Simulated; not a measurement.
## ZnPt: energy less free atoms and pressure against volume scale

All results are calculated. Periodic Kohn-Sham DFT of a crystal at fixed atoms, scaled to volume_scale times the given cell; pressure positive in compression, energy less spherical unpolarised free atoms, largest_vzz the field gradient of largest size among the nuclei.

The cell before it is scaled or strained (space group P4/mmm, No. 123):
```
CELL_PARAMETERS angstrom
2.86400 0.00000 0.00000
0.00000 2.86400 0.00000
0.00000 0.00000 3.51000
ATOMIC_POSITIONS crystal
Zn 0.50000 0.50000 0.50000
Pt 0.00000 0.00000 0.00000
```

Settings of every row: method all-electron LAPW; functional PBE; relativity scalar; k mesh 14x14x12; filling fermi-dirac; smearing width 0.03 eV; basis error target 0.25 meV/atom; nucleus gaussian.

Atom start moment: 0 on all atoms.

Limits: no spin-orbit coupling on heavy atoms.

| row | volume scale | V (Å³/atom) | energy less free atoms (eV/atom) | pressure (GPa) |
| --- | --- | --- | --- | --- |
| 1 | 0.9405 | 13.539 | -4.1173 | 15.976 |
| 2 | 0.98 | 14.107 | -4.1565 | 6.501 |
| 3 | 1 | 14.395 | ? | ? |
| 4 | 1.02 | 14.683 | -4.1658 | -1.042 |
| 5 | 1.06 | 15.259 | -4.151 | -6.935 |

Question: what energy less free atoms and pressure should row 3 give?

Worked fit of energy less free atoms. Take u = (V_r/V)^(2/3) − 1 with V_r = 14.395 Å³ an atom, which is twice the finite (Eulerian) strain; such expansions in the strain, on which the Birch-Murnaghan equation of state is built, carry the rest volume and the bulk modulus. The shown rows have u = 0.04172, 0.01356, -0.01312, -0.03811. Least squares give energy less free atoms = −4.16455 + 0.3534 × u + 18.647 × u² eV/atom; a straight line predicts inner rows, each left out in turn, worse (root mean square 0.019 against 0.00039 eV/atom). The rows lie off it by 0.0000, -0.0002, 0.0002, -0.0001. Its lowest point lies at u = -0.0095, or V = 14.6 Å³ an atom, and the curvature there gives the bulk modulus at fixed shape and fractions, B = (4/9)(1 + u)² E″(u)/V = 178 GPa. Letting shape and atoms relax would as a rule lower it, by much in layered, chain or molecular crystals. The withheld row has u = 0, so the fit gives −4.16455 + 0.3534 × (0) + 18.647 × (0)² = -4.1646 eV/atom.

The calculation gave -4.1645 eV/atom. The fit lies 0.0001 eV/atom (0.21 % of the column's range) below it, one unit of the last digit.

Worked fit of pressure. Take u = (V_r/V)^(2/3) − 1 with V_r = 14.395 Å³ an atom, which is twice the finite (Eulerian) strain; such expansions in the strain, on which the Birch-Murnaghan equation of state is built, carry the rest volume and the bulk modulus. The shown rows have u = 0.04172, 0.01356, -0.01312, -0.03811. Least squares give pressure = 2.4982 + 283.452 × u + 946.55 × u² GPa; a straight line predicts inner rows, each left out in turn, worse (root mean square 0.96 against 0.034 GPa). The rows lie off it by 0.005, -0.015, 0.016, -0.006 (root mean square 0.012 GPa). The pressure vanishes at u = -0.0091, or V = 14.59 Å³ an atom, and there the bulk modulus at fixed shape and fractions is B = −V dP/dV = (2/3)(1 + u) dP/du = 176 GPa. Letting shape and atoms relax would as a rule lower it, by much in layered, chain or molecular crystals. The withheld row has u = 0, so the fit gives 2.4982 + 283.452 × (0) + 946.55 × (0)² = 2.498 GPa.

The calculation gave 2.5 GPa. The fit lies 0.002 GPa (0.0087 % of the column's range) below it; its largest miss of a shown row is 0.016 GPa.

Timing: 5 timed runs behind this (inputs of 2 atoms) took 71 to 92 s of wall time each (median 83 s), on one thread (processor not recorded). The program was a development build.
